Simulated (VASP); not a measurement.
# GeSe (Fm-3m) in VASP: notebook, part 2 of 2

VASP 6.6.1.

## (4) Single point, PBE (volume scaled by 1.04)

INCAR reads:

```
PREC = Accurate
ENCUT = 520
EDIFF = 1E-7
ISMEAR = -1
SIGMA = 0.05
LREAL = False
LASPH = True
NELM = 100
ALGO = Normal
ISIF = 2
LWAVE = False
LCHARG = False
GGA = PE
NBANDS = 17
```

KPOINTS reads:

```
regular mesh
0
Gamma
  8 8 8
```

POSCAR reads:

```
GeSe
1.0
    0.0000000000      2.8454112310      2.8454112310
    2.8454112310      0.0000000000      2.8454112310
    2.8454112310      2.8454112310      0.0000000000
Se Ge
1 1
Direct
    0.5000000000      0.5000000000      0.5000000000
    0.0000000000      0.0000000000      0.0000000000
```

Potentials or basis: VASP PAW PBE potentials, release 64 (Se, Ge_d).

On the command line:

```console
cat potpaw_PBE.64/Se/POTCAR potpaw_PBE.64/Ge_d/POTCAR > POTCAR
mpirun -np 1 vasp_std > vasp.out
```

OUTCAR:

```text
PREC = Accurate
   ENCUT = 520
   EDIFF = 1E-7
   ISMEAR = -1
   LREAL = False
   LASPH = True
   NELM = 100
   ISIF = 2
   GGA = PE

 ion  position               nearest neighbor table
   1  0.500  0.500  0.500-   2 2.85   2 2.85   2 2.85   2 2.85   2 2.85   2 2.85
   2  0.000  0.000  0.000-   1 2.85   1 2.85   1 2.85   1 2.85   1 2.85   1 2.85

  LATTYP: Found a face centered cubic cell.
 ALAT       =     5.6908224620

  Lattice vectors:

 A1 = (   0.0000000000,   2.8454112310,   2.8454112310)
 A2 = (   2.8454112310,   0.0000000000,   2.8454112310)
 A3 = (   2.8454112310,   2.8454112310,   0.0000000000)

Analysis of symmetry for initial positions (statically):
=====================================================================
 Subroutine PRICEL returns:
 Original cell was already a primitive cell.

 Routine SETGRP: Setting up the symmetry group for a
 face centered cubic supercell.

 Subroutine GETGRP returns: Found 48 space group operations
 (whereof 48 operations were pure point group operations)
 out of a pool of 48 trial point group operations.

The static configuration has the point symmetry O_h .

Analysis of symmetry for dynamics (positions and initial velocities):
=====================================================================
 Subroutine PRICEL returns:
 Original cell was already a primitive cell.

 Routine SETGRP: Setting up the symmetry group for a
 face centered cubic supercell.

 Subroutine GETGRP returns: Found 48 space group operations
 (whereof 48 operations were pure point group operations)
 out of a pool of 48 trial point group operations.

The dynamic configuration has the point symmetry O_h .

 Subroutine INISYM returns: Found 48 space group operations
 (whereof 48 operations are pure point group operations),
 and found     1 'primitive' translations

----------------------------------------------------------------------------------------

                                     Primitive cell

  volume of cell :      46.0750

  direct lattice vectors                    reciprocal lattice vectors
     0.000000000  2.845411231  2.845411231    -0.175721525  0.175721525  0.175721525
     2.845411231  0.000000000  2.845411231     0.175721525 -0.175721525  0.175721525
     2.845411231  2.845411231  0.000000000     0.175721525  0.175721525 -0.175721525

  length of vectors
     4.024019153  4.024019153  4.024019153     0.304358609  0.304358609  0.304358609

  position of ions in fractional coordinates (direct lattice)
     0.500000000  0.500000000  0.500000000
     0.000000000  0.000000000  0.000000000

  ion indices of the primitive-cell ions
   primitive index   ion index
                 1           1
                 2           2

----------------------------------------------------------------------------------------

 KPOINTS: regular mesh

Automatic generation of k-mesh.
 Grid dimensions read from file:
 generate k-points for:    8    8    8

 Generating k-lattice:

  Cartesian coordinates                     Fractional coordinates (reciprocal lattice)
    -0.021965191  0.021965191  0.021965191     0.125000000  0.000000000  0.000000000
     0.021965191 -0.021965191  0.021965191     0.000000000  0.125000000  0.000000000
     0.021965191  0.021965191 -0.021965191     0.000000000  0.000000000  0.125000000

  Length of vectors
     0.038044826  0.038044826  0.038044826

  Shift w.r.t. Gamma in fractional coordinates (k-lattice)
     0.000000000  0.000000000  0.000000000

 Subroutine IBZKPT returns following result:
 ===========================================

 Found     29 irreducible k-points:

 Following reciprocal coordinates:
            Coordinates               Weight
  0.000000  0.000000  0.000000      1.000000
  0.125000  0.000000  0.000000      8.000000
  0.250000  0.000000  0.000000      8.000000
  0.375000  0.000000  0.000000      8.000000
  0.500000  0.000000  0.000000      4.000000
  0.125000  0.125000  0.000000      6.000000
[... 16 lines left out ...]
  0.500000  0.250000  0.125000     48.000000
 -0.375000  0.250000  0.125000     24.000000
 [... further k-points ...]
   k-points           NKPTS =     29   k-points in BZ     NKDIM =     29   number of bands    NBANDS=     17
   number of dos      NEDOS =    301   number of ions     NIONS =      2
   total plane-waves  NPLWV =  27000
   dimension x,y,z NGX =    30 NGY =   30 NGZ =   30
   dimension x,y,z NGXF=    60 NGYF=   60 NGZF=   60
   ions per type =               1   1
   NGX,Y,Z   is equivalent  to a cutoff of  12.39, 12.39, 12.39 a.u.
   NGXF,Y,Z  is equivalent  to a cutoff of  24.79, 24.79, 24.79 a.u.
 SYSTEM =  unknown system
   PREC   = accura    normal or accurate (medium, high low for compatibility)
   ISTART =      0    job   : 0-new  1-cont  2-samecut
   ICHARG =      2    charge: 1-file 2-atom 10-const
   ISPIN  =      1    spin polarized calculation?
   LNONCOLLINEAR =      F non collinear calculations
   LSORBIT =      F    spin-orbit coupling
   LASPH  =      T    aspherical Exc in radial PAW
   ENCUT  =  520.0 eV  38.22 Ry    6.18 a.u.   7.48  7.48  7.48*2*pi/ulx,y,z
   NELM   =    100;   NELMIN=  2; NELMDL= -5     # of ELM steps
   EDIFF  = 0.1E-06   stopping-criterion for ELM
   LREAL  =      F    real-space projection
   EDIFFG = 0.1E-05   stopping-criterion for IOM
   NSW    =      0    number of steps for IOM
   IBRION =     -1    ionic relax: 0-MD 1-quasi-New 2-CG
   NFREE  =      0    steps in history (QN), initial steepest desc. (CG)
   ISIF   =      2    stress and relaxation
   ISYM   =      2    0-nonsym 1-usesym 2-fastsym
   POTIM  = 0.5000    time-step for ionic-motion
   TEBEG  =    0.0;   TEEND  =   0.0 temperature during run
   PSTRESS=    0.0 pullay stress
   NELECT =      20.0000    total number of electrons
   NUPDOWN=      -1.0000    fix difference up-down
   EMIN   =  10.00;   EMAX   =-10.00  energy-range for DOS
   EFERMI =   0.00;   METHOD = LEGACY
   ISMEAR =    -1;   SIGMA  =   0.05  broadening in eV -4-tet -1-fermi 0-gaus
   EFERMI_NEDOS =   21; number of points for ismear=-14 and -15
   IALGO  =     38    algorithm
   IMIX   =      4    mixing-type and parameters
     AMIX     =   0.40;   BMIX     =  1.00
     AMIX_MAG =   1.60;   BMIX_MAG =  1.00
  volume/ion in A,a.u.               =      23.04       155.46
  Fermi-wavevector in a.u.,A,eV,Ry     =   1.239547  2.342405 20.905047  1.536478
  Thomas-Fermi vector in A             =   2.374026
   LORBIT       =      0    0 simple, 1 ext, 2 COOP (PROOUT), +10 PAW based schemes
   GGA     = PE    functional components
   LHFCALC =     F    Hartree Fock is set to
   AEXX    =    0.0000 exact exchange contribution
   IVDW    =     0    specifies the selected vdW correction
   LEPSILON=     F    determine dielectric tensor
   LRPA    =     F    only Hartree local field effects (RPA)
 non-spin polarized calculation
  energy-cutoff  :      520.00
  volume of cell :       46.07
 maximum number of plane-waves:      1254
 NGX is ok and might be reduce to    30
   NGX = 15   NGY = 15   NGZ = 15

 number of electron      20.0000005 magnetization

 Free energy of the ion-electron system (eV)
  ---------------------------------------------------
  ext. energy  EPLUGINS =         0.00000000
  ---------------------------------------------------
  free energy    TOTEN  =        -8.44633402 eV

  energy without entropy =       -8.44524866  energy(sigma->0) =       -8.44579134

 E-fermi :   4.8714     XC(G=0):  -9.9641

 val. band max:        4.8658485581   @ k =   0.5000   0.0000   0.0000
 cond. band min:       4.8768437488   @ k =   0.5000   0.0000   0.0000
 fundamental gap:      0.0109951907
 Fermi energy:         4.8713957102

 k-point     1 :       0.0000    0.0000    0.0000
  band No.  band energies     occupation
      1     -20.3350      2.00000
      2     -20.3350      2.00000
      3     -20.3332      2.00000
      4     -20.3332      2.00000
      5     -20.3332      2.00000
      6      -9.7803      2.00000
[... 9 lines left out ...]
     16      10.8905      0.00000
     17      13.1848      0.00000

 k-point     2 :       0.1250    0.0000    0.0000
  band No.  band energies     occupation
      1     -20.3353      2.00000
      2     -20.3353      2.00000
      3     -20.3331      2.00000
      4     -20.3327      2.00000
      5     -20.3327      2.00000
      6      -9.6352      2.00000
[... 9 lines left out ...]
     16      11.2910      0.00000
     17      14.2950      0.00000
[... 421 lines left out ...]
 k-point    24 :      -0.3750    0.2500    0.1250
  band No.  band energies     occupation
      1     -20.3389      2.00000
      2     -20.3359      2.00000
      3     -20.3315      2.00000
      4     -20.3303      2.00000
      5     -20.3286      2.00000
      6      -8.2356      2.00000
[... 9 lines left out ...]
     16      16.7156      0.00000
     17      16.7540      0.00000

 [... further k-points ...]
[... 5 lines left out ...]
  --------------------------------------------------------------------------------------
  -------------------------------------------------------------------------------------
  Total       -0.2234420     -0.2234420     -0.2234420      0.0000000      0.0000000      0.0000000
  in kB       -7.7698065     -7.7698065     -7.7698065      0.0000000      0.0000000      0.0000000
  external PRESSURE =      -7.7698065 kB  Pullay stress =       0.0000000 kB

 VOLUME and BASIS-vectors are now :
 -----------------------------------------------------------------------------
  energy-cutoff  :      520.00
  volume of cell :       46.07
      direct lattice vectors                 reciprocal lattice vectors
     0.000000000  2.845411231  2.845411231    -0.175721525  0.175721525  0.175721525
     2.845411231  0.000000000  2.845411231     0.175721525 -0.175721525  0.175721525
     2.845411231  2.845411231  0.000000000     0.175721525  0.175721525 -0.175721525

 POSITION                                       TOTAL-FORCE (eV/Angst)
 -----------------------------------------------------------------------------------
      2.84541      2.84541      2.84541         0.000000     -0.000000      0.000000
      0.00000      0.00000      0.00000        -0.000000      0.000000     -0.000000
 -----------------------------------------------------------------------------------
    total drift:                               -0.000000      0.000000      0.000000

  FREE ENERGIE OF THE ION-ELECTRON SYSTEM (eV)
  ---------------------------------------------------
  free  energy   TOTEN  =        -8.4463340229 eV

  energy  without entropy=       -8.4452486636  energy(sigma->0) =       -8.44579134
```

OSZICAR:

```text
N       E                     dE             d eps       ncg     rms          rms(c)
DAV:   1     0.121210878460E+03    0.12121E+03   -0.10103E+04  1070   0.243E+03
DAV:   2     0.627061835821E+01   -0.11494E+03   -0.11125E+03  1082   0.471E+02
DAV:   3    -0.812346914183E+01   -0.14394E+02   -0.14300E+02  1148   0.100E+02
DAV:   4    -0.854806281762E+01   -0.42459E+00   -0.42419E+00  1218   0.174E+01
DAV:   5    -0.855353984398E+01   -0.54770E-02   -0.54768E-02  1188   0.235E+00    0.290E+00
DAV:   6    -0.844263606744E+01    0.11090E+00   -0.29862E-01  1406   0.340E+00    0.174E+00
DAV:   7    -0.844430219245E+01   -0.16661E-02   -0.48182E-02  1082   0.106E+00    0.871E-01
DAV:   8    -0.844644789737E+01   -0.21457E-02   -0.64930E-03  1292   0.915E-01    0.123E-01
DAV:   9    -0.844628588690E+01    0.16201E-03   -0.10358E-03  1410   0.373E-01    0.401E-02
DAV:  10    -0.844633224146E+01   -0.46355E-04   -0.11456E-04  1191   0.754E-02    0.132E-02
DAV:  11    -0.844633413471E+01   -0.18932E-05   -0.19630E-05  1390   0.617E-02    0.238E-03
DAV:  12    -0.844633426106E+01   -0.12635E-06   -0.14808E-06  1327   0.145E-02    0.141E-03
DAV:  13    -0.844633408121E+01    0.17985E-06   -0.10905E-07   982   0.490E-03    0.417E-04
DAV:  14    -0.844633402290E+01    0.58307E-07   -0.29707E-08   738   0.116E-03
   1 F= -.84463340E+01 E0= -.84457913E+01  d E =-.108536E-02
```

Wall time 16 s (1 thread of Intel Xeon Platinum 8488C (Sapphire Rapids), shared host); peak memory 0.18 GiB.

What came out:

- Free energy: -8.4463 eV
- Pressure: -0.8 GPa
- Band gap on the k mesh: 0.01 eV, direct

A k mesh can miss the band edges.

## (5) The runs side by side

```csv
level,potentials or basis,spin,fixed moment (μB),cell,k mesh,smearing,gap on the mesh (eV),pressure (GPa),moment (μB)
LDA,"VASP PAW LDA potentials, release 64 (Se, Ge_d)","collinear, typed start",-,as given,8 × 8 × 8,fermi-dirac 0.05 eV,0.17,-3.3,0.00
RPBE+D3(BJ),"VASP PAW PBE potentials, release 64 (Se, Ge_d)","collinear, typed start",1.0,"atoms moved at random, drawn with an rms of 0.15 Å",6 × 6 × 6,fermi-dirac 0.1 eV,-,-11.0,1.00
PBE,"VASP PAW PBE potentials, release 64 (Se, Ge_d)",off,-,volume scaled by 1.04,8 × 8 × 8,fermi-dirac 0.05 eV,0.01,-0.8,-
```

Alike in all rows: task single point; cutoff (eV) 520.

Caveats: the PAW data sets were made with another functional, which shifts forces and pressure a little (some runs); the total moment is fixed, so each spin has its own Fermi level (some runs).

Total energies depend on the potentials used, so only differences within one code and one set of settings carry meaning.
